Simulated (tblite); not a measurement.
**GFN2-xTB (tblite) on AlAs: a test of settings**

Which settings matter? One reference run, then one change at a time; some changes are unwise on purpose.

Method: GFN2-xTB (tblite), atoms fixed, no spin polarisation, in tblite 0.8.0.

**1. The system as given**

It takes space group P6_3mc (No. 186, hexagonal). The conventional cell has a = 4.006 Å, b = 4.006 Å, c = 6.586 Å, α = 90.00°, β = 90.00°, γ = 120.00°. Al (site symmetry 3m) has 4 As at 2.46 to 2.47 Å as nearest neighbours. As (site symmetry 3m) has 4 Al at 2.46 to 2.47 Å as nearest neighbours.

Structure file:

```xyz
4
Lattice="4.0063 0.0000 0.0000 -2.0032 3.4696 0.0000 0.0000 0.0000 6.5864" Properties=species:S:1:pos:R:3 pbc="T T T"
Al    0.0000    2.3130    0.0054
Al    2.0032    1.1565    3.2986
As    0.0000    2.3130    2.4711
As    2.0032    1.1565    5.7643
```

The structure type (database structure) is imposed and need not be the compound's stable one.

**2. The reference run**

run.py reads:

```python
import json
from ase import Atoms
from ase.build import make_supercell
from ase.units import Bohr, GPa, Hartree
from tblite.interface import Calculator

atoms = Atoms(['Al', 'Al', 'As', 'As'],
              cell=[[4.00630288, 0.0, 0.0], [-2.00315144, 3.46956007, 0.0], [0.0, 0.0, 6.58642995]],
              scaled_positions=[[0.333333333, 0.666666667, 0.000819934], [0.666666667, 0.333333333, 0.500819934], [0.333333333, 0.666666667, 0.375180066], [0.666666667, 0.333333333, 0.875180066]],
              pbc=True)
cluster = make_supercell(atoms, [[3, 0, 0], [0, 3, 0], [0, 0, 2]])
calc = Calculator('GFN2-xTB', cluster.numbers, cluster.positions / Bohr, lattice=cluster.cell[:] / Bohr, periodic=cluster.pbc)
calc.set('temperature', 0.02 / Hartree)
calc.set('max-iter', 150)
res = calc.singlepoint()
levels = res.get('orbital-energies') * Hartree
nv = round(res.get('orbital-occupations').sum() / 2)
cells = len(cluster) // len(atoms)
out = {'energy_per_cell': res.get('energy') * Hartree / cells, 'homo': levels[nv - 1], 'lumo': levels[nv],
       'stress': (-res.get('virial') * Hartree / cluster.get_volume() / GPa).tolist(), 'charges': res.get('charges')[:len(atoms)].tolist(), 'electrons': 2 * nv / cells}
json.dump(out, open('results.json', 'w'))
for key, value in out.items():
    print(key, value)
```

On the command line:

```console
python run.py
```

The log of the run:

```text
------------------------------------------------------------
  cycle        total energy    energy error   density error
------------------------------------------------------------
      1     -118.0774442066  -1.1880303E+02   3.4797669E-01
      2     -122.4000124229  -4.3225682E+00   2.2924913E-01
      3     -123.6203338641  -1.2203214E+00   1.0041632E-01
      4     -123.7811227206  -1.6078886E-01   4.5382861E-02
      5     -123.8750504047  -9.3927684E-02   2.8163597E-02
      6     -123.8741277505   9.2265422E-04   3.1333209E-02
      7     -123.8564238972   1.7703853E-02   2.2089913E-02
      8     -123.8580052237  -1.5813265E-03   1.9412320E-02
      9     -123.8642828153  -6.2775916E-03   1.6900063E-02
     10     -123.8738725652  -9.5897499E-03   8.5397065E-03
     11     -123.8720389663   1.8335989E-03   6.2016153E-03
     12     -123.8729238254  -8.8485904E-04   4.8465347E-03
     13     -123.8744845337  -1.5607083E-03   1.3381892E-03
     14     -123.8745031026  -1.8568929E-05   9.3776149E-04
     15     -123.8745035401  -4.3754432E-07   8.0631472E-04
     16     -123.8745437834  -4.0243242E-05   4.6649347E-04
     17     -123.8745622755  -1.8492166E-05   1.4490079E-04
     18     -123.8745639307  -1.6551353E-06   5.4646414E-05
     19     -123.8745640925  -1.6177836E-07   3.3020270E-05
     20     -123.8745641808  -8.8309150E-08   7.5839601E-06
------------------------------------------------------------

 total:                                   6.732 sec
energy_per_cell -187.26658802906528
homo -10.158714532273773
lumo -8.30010576196494
stress [[4.3105715775072815, -9.300513808973284e-05, 4.927494349215011e-07], [-9.300513808955086e-05, 4.310464164913052, -2.844890680507175e-07], [4.927494350142824e-07, -2.8448906835545244e-07, 2.11328765137643]]
charges [0.2287377694996512, 0.22874336219480096, -0.228744333867981, -0.2287478068509248]
electrons 16.0
```

Wall time 7.2 s (1 thread of Arm Neoverse V2, shared host); peak memory 0.15 GiB.

Gap 1.86 eV; pressure 3.6 GPa. The 72 atoms of the cluster fold only a few k-points onto the zone centre, so gap and energy may not be converged in the cluster's size.

**3. Change: temperature = 0.1**

Edit run.py of step 2 so:

```diff
@@ -12,3 +12,3 @@
 calc = Calculator('GFN2-xTB', cluster.numbers, cluster.positions / Bohr, lattice=cluster.cell[:] / Bohr, periodic=cluster.pbc)
-calc.set('temperature', 0.02 / Hartree)
+calc.set('temperature', 0.1 / Hartree)
 calc.set('max-iter', 150)
```

On the command line:

```console
python run.py
```

The log of the run:

```text
------------------------------------------------------------
  cycle        total energy    energy error   density error
------------------------------------------------------------
      1     -118.0774478638  -1.1880304E+02   3.4797667E-01
      2     -122.3991979669  -4.3217501E+00   2.2925609E-01
      3     -123.6201379354  -1.2209400E+00   1.0041517E-01
      4     -123.7810870555  -1.6094912E-01   4.5404282E-02
      5     -123.8748159692  -9.3728914E-02   2.8237486E-02
      6     -123.8743702210   4.4574822E-04   3.1285601E-02
      7     -123.8578854870   1.6484734E-02   2.1831863E-02
      8     -123.8586314667  -7.4597974E-04   1.9279561E-02
      9     -123.8643226017  -5.6911350E-03   1.6959824E-02
     10     -123.8738112124  -9.4886107E-03   8.5821862E-03
     11     -123.8721173419   1.6938705E-03   6.1344851E-03
     12     -123.8729720141  -8.5467223E-04   4.7947012E-03
     13     -123.8744804539  -1.5084398E-03   1.3841813E-03
     14     -123.8745147587  -3.4304843E-05   8.9732753E-04
     15     -123.8745092936   5.4651168E-06   7.9828337E-04
     16     -123.8745482738  -3.8980166E-05   4.6708277E-04
     17     -123.8745668413  -1.8567502E-05   1.4347462E-04
     18     -123.8745684580  -1.6166892E-06   5.4431617E-05
     19     -123.8745686204  -1.6242059E-07   3.2615287E-05
     20     -123.8745687059  -8.5524746E-08   7.9486931E-06
------------------------------------------------------------

 total:                                   6.770 sec
energy_per_cell -187.26659486992756
homo -10.158720548963148
lumo -8.300104211671206
stress [[4.310457587917677, -9.300507350146035e-05, 4.927486375739291e-07], [-9.300507350162707e-05, 4.310350175399018, -2.844885865285948e-07], [4.927486375228583e-07, -2.844885865064125e-07, 2.113194424408906]]
charges [0.22873758870251382, 0.22874323775350092, -0.22874492442090974, -0.22874792483131803]
electrons 16.0
```

It took 7.2 s on 1 thread of Arm Neoverse V2, shared host; peak memory 0.15 GiB.

Against the reference run the gap moves by 0.00 eV and the energy by 0.0 meV/atom.

**4. Change: mixer-damping = 0.1**

Edit run.py of step 3 so:

```diff
@@ -12,4 +12,5 @@
 calc = Calculator('GFN2-xTB', cluster.numbers, cluster.positions / Bohr, lattice=cluster.cell[:] / Bohr, periodic=cluster.pbc)
-calc.set('temperature', 0.1 / Hartree)
+calc.set('temperature', 0.02 / Hartree)
 calc.set('max-iter', 150)
+calc.set('mixer-damping', 0.1)
 res = calc.singlepoint()
```

On the command line:

```console
python run.py
```

The log of the run:

```text
------------------------------------------------------------
  cycle        total energy    energy error   density error
------------------------------------------------------------
      1     -118.0774442066  -1.1880303E+02   3.4797669E-01
      2     -120.7410559946  -2.6636118E+00   2.9160236E-01
      3     -123.4188008408  -2.6777448E+00   1.8269095E-01
      4     -122.6610813596   7.5771948E-01   1.2542512E-01
      5     -122.5997840807   6.1297279E-02   1.2039226E-01
      6     -123.0140670192  -4.1428294E-01   1.0358251E-01
      7     -123.6787783341  -6.6471131E-01   5.2207571E-02
      8     -123.5280080591   1.5077027E-01   6.5863229E-02
      9     -123.8718176988  -3.4380964E-01   2.0864535E-02
     10     -123.8586774173   1.3140281E-02   1.8790172E-02
     11     -123.5591149758   2.9956244E-01   5.7556664E-02
     12     -123.7767815043  -2.1766653E-01   3.4621365E-02
     13     -123.8330516027  -5.6270098E-02   2.2353666E-02
     14     -123.8378243677  -4.7727650E-03   2.0999287E-02
     15     -123.8744190601  -3.6594692E-02   2.2194954E-03
     16     -123.8744385582  -1.9498184E-05   1.9252144E-03
     17     -123.8744680007  -2.9442483E-05   1.0284095E-03
     18     -123.8745055947  -3.7594017E-05   8.1886271E-04
     19     -123.8745394384  -3.3843630E-05   5.3018245E-04
     20     -123.8745590076  -1.9569219E-05   2.4178680E-04
     21     -123.8745639162  -4.9086467E-06   5.5299497E-05
     22     -123.8745641827  -2.6646161E-07   4.8403163E-06
------------------------------------------------------------

 total:                                   6.942 sec
energy_per_cell -187.26658803197324
homo -10.15870384623241
lumo -8.300115396899635
stress [[4.3108201940885085, -9.300539969282912e-05, 4.928070285867751e-07], [-9.300539969297289e-05, 4.310712781194544, -2.8452226800477237e-07], [4.928070286563143e-07, -2.8452226814386196e-07, 2.113526630025164]]
charges [0.22869572386209036, 0.22870444544342994, -0.228709309848569, -0.22870701018598727]
electrons 16.0
```

It took 7.4 s on 1 thread of Arm Neoverse V2, shared host; peak memory 0.15 GiB.

Against the reference run the gap moves by 0.00 eV and the energy by 0.0 meV/atom.

**5. Change: temperature = 0.3**

Edit run.py of step 4 so:

```diff
@@ -12,5 +12,4 @@
 calc = Calculator('GFN2-xTB', cluster.numbers, cluster.positions / Bohr, lattice=cluster.cell[:] / Bohr, periodic=cluster.pbc)
-calc.set('temperature', 0.02 / Hartree)
+calc.set('temperature', 0.3 / Hartree)
 calc.set('max-iter', 150)
-calc.set('mixer-damping', 0.1)
 res = calc.singlepoint()
```

On the command line:

```console
python run.py
```

The log of the run:

```text
------------------------------------------------------------
  cycle        total energy    energy error   density error
------------------------------------------------------------
      1     -118.1146360358  -1.1884023E+02   3.4787690E-01
      2     -122.3460027745  -4.2313667E+00   2.3174460E-01
      3     -123.6254048023  -1.2794020E+00   1.0095140E-01
      4     -123.7936515882  -1.6824679E-01   4.6387783E-02
      5     -123.8761777216  -8.2526133E-02   3.2642888E-02
      6     -123.8925664107  -1.6388689E-02   3.1266710E-02
      7     -123.8919870192   5.7939145E-04   1.9555518E-02
      8     -123.8897884803   2.1985390E-03   1.5710877E-02
      9     -123.8889217928   8.6668740E-04   1.4647895E-02
     10     -123.8915863062  -2.6645133E-03   8.9997322E-03
     11     -123.8918799293  -2.9362317E-04   5.9116148E-03
     12     -123.8921406402  -2.6071090E-04   4.0264704E-03
     13     -123.8929152255  -7.7458524E-04   1.9874533E-03
     14     -123.8931133604  -1.9813491E-04   7.7822753E-04
     15     -123.8930878274   2.5533008E-05   6.2721929E-04
     16     -123.8931055614  -1.7734081E-05   4.3724025E-04
     17     -123.8931173407  -1.1779232E-05   2.5314225E-04
     18     -123.8931219286  -4.5879075E-06   1.2003122E-04
     19     -123.8931230678  -1.1392266E-06   4.4479535E-05
     20     -123.8931231893  -1.2147625E-07   2.4128748E-05
     21     -123.8931232201  -3.0772185E-08   1.3523481E-05
------------------------------------------------------------

 total:                                   6.884 sec
energy_per_cell -187.29464453919152
homo -10.16596575280708
lumo -8.300317144761687
stress [[4.342872737471864, -9.311440535498554e-05, 4.933990946205576e-07], [-9.311440535511811e-05, 4.3427651994039955, -2.8486413727239155e-07], [4.93399094565246e-07, -2.848641373278587e-07, 2.035306388053972]]
charges [0.22636678103429286, 0.22636088784233377, -0.22639307204353631, -0.22637924292865863]
electrons 16.0
```

It took 7.3 s on 1 thread of Arm Neoverse V2, shared host; peak memory 0.15 GiB.

Against the reference run the gap moves by +0.01 eV and the energy by -7.0 meV/atom. At a high electronic temperature the free energy holds a large −TS term.

**6. Change: max-iter = 2**

Edit run.py of step 5 so:

```diff
@@ -12,4 +12,4 @@
 calc = Calculator('GFN2-xTB', cluster.numbers, cluster.positions / Bohr, lattice=cluster.cell[:] / Bohr, periodic=cluster.pbc)
-calc.set('temperature', 0.3 / Hartree)
-calc.set('max-iter', 150)
+calc.set('temperature', 0.02 / Hartree)
+calc.set('max-iter', 2)
 res = calc.singlepoint()
```

On the command line:

```console
python run.py
```

The log of the run:

```text
[... start of the log left out ...]
------------------------------------------------------------
  cycle        total energy    energy error   density error
------------------------------------------------------------
      1     -118.0774442066  -1.1880303E+02   3.4797669E-01
      2     -122.4000124229  -4.3225682E+00   2.2924913E-01
------------------------------------------------------------

 total:                                   4.992 sec
tblite.exceptions.TBLiteRuntimeError: SCF not converged in 2 cycles
```

It took 5.5 s on 1 thread of Arm Neoverse V2, shared host; peak memory 0.15 GiB.

The run did not converge.

**7. Change: cluster = 1x1x1**

Edit run.py of step 6 so:

```diff
@@ -10,6 +10,6 @@
               pbc=True)
-cluster = make_supercell(atoms, [[3, 0, 0], [0, 3, 0], [0, 0, 2]])
+cluster = make_supercell(atoms, [[1, 0, 0], [0, 1, 0], [0, 0, 1]])
 calc = Calculator('GFN2-xTB', cluster.numbers, cluster.positions / Bohr, lattice=cluster.cell[:] / Bohr, periodic=cluster.pbc)
 calc.set('temperature', 0.02 / Hartree)
-calc.set('max-iter', 2)
+calc.set('max-iter', 150)
 res = calc.singlepoint()
```

On the command line:

```console
python run.py
```

The log of the run:

```text
------------------------------------------------------------
  cycle        total energy    energy error   density error
------------------------------------------------------------
      1     -5.851359106785  -5.8916696E+00   6.3284619E-01
      2     -6.308199394143  -4.5684029E-01   7.3175232E-01
      3     -6.467131164340  -1.5893177E-01   7.1484102E-01
      4     -6.482702686691  -1.5571522E-02   7.0024633E-01
      5     -6.372689099918   1.1001359E-01   5.6652803E-01
      6     -6.409054841832  -3.6365742E-02   6.8948125E-01
      7     -6.542380127494  -1.3332529E-01   5.9866479E-01
      8     -6.520830645732   2.1549482E-02   5.4235821E-01
      9     -6.541683673847  -2.0853028E-02   3.7844229E-01
     10     -6.541954456870  -2.7078302E-04   3.0143152E-01
     11     -6.552175454973  -1.0220998E-02   1.3130010E-01
     12     -6.555701572265  -3.5261173E-03   1.2672074E-02
     13     -6.555850225749  -1.4865348E-04   9.9519980E-03
     14     -6.555850356054  -1.3030494E-07   2.4785777E-03
     15     -6.555853651278  -3.2952242E-06   1.2548088E-03
     16     -6.555853931481  -2.8020208E-07   6.4822462E-04
     17     -6.555853953729  -2.2248084E-08   3.2385912E-04
     18     -6.555853955836  -2.1072193E-09   1.5545880E-04
     19     -6.555853956971  -1.1352395E-09   1.4890099E-05
------------------------------------------------------------

 total:                                   0.347 sec
energy_per_cell -178.39387274251652
homo -10.524260884155495
lumo -7.384007279642023
stress [[25.068510310772794, -0.00015425856952921486, 6.872860506828537e-07], [-0.00015425856952952215, 25.068332177252206, -3.9680802811807704e-07], [6.872860505754471e-07, -3.9680802790426475e-07, 7.492893653296564]]
charges [0.35226146562321925, 0.35226971294007825, -0.35227314445808666, -0.3522580341052182]
electrons 16.0
```

Run time: 0.79 s. Hardware: 1 thread of Arm Neoverse V2, shared host; peak memory 0.091 GiB.

Against the reference run the gap moves by +1.28 eV and the energy by +2218.2 meV/atom. One cell at the zone centre alone can't describe the crystal.

**8. Results**

| change | ends | gap (eV) | energy (meV/atom) | pressure (GPa) | time |
| --- | --- | --- | --- | --- | --- |
| none | converged | 1.86 | 0 | 3.6 | 7.2 s |
| temperature = 0.1 | converged | 0.00 | 0.0 | 0.0 | 7.2 s |
| mixer-damping = 0.1 | converged | 0.00 | 0.0 | 0.0 | 7.4 s |
| temperature = 0.3 | converged | +0.01 | -7.0 | 0.0 | 7.3 s |
| max-iter = 2 | not converged | – | – | – | 5.5 s |
| cluster = 1x1x1 | converged | +1.28 | +2218.2 | +15.6 | 0.79 s |

The first row holds values, the others changes from it. Keys are the program's: temperature in eV (tblite) or K (CP2K), cutoffs in Ry, CUTOFP in Å. Among the numerical settings, cluster = 1x1x1 moves the energy most (+2218.2 meV/atom). 1 of the 5 changes gave no result. The changed runs test settings; they are no properties of the crystal.
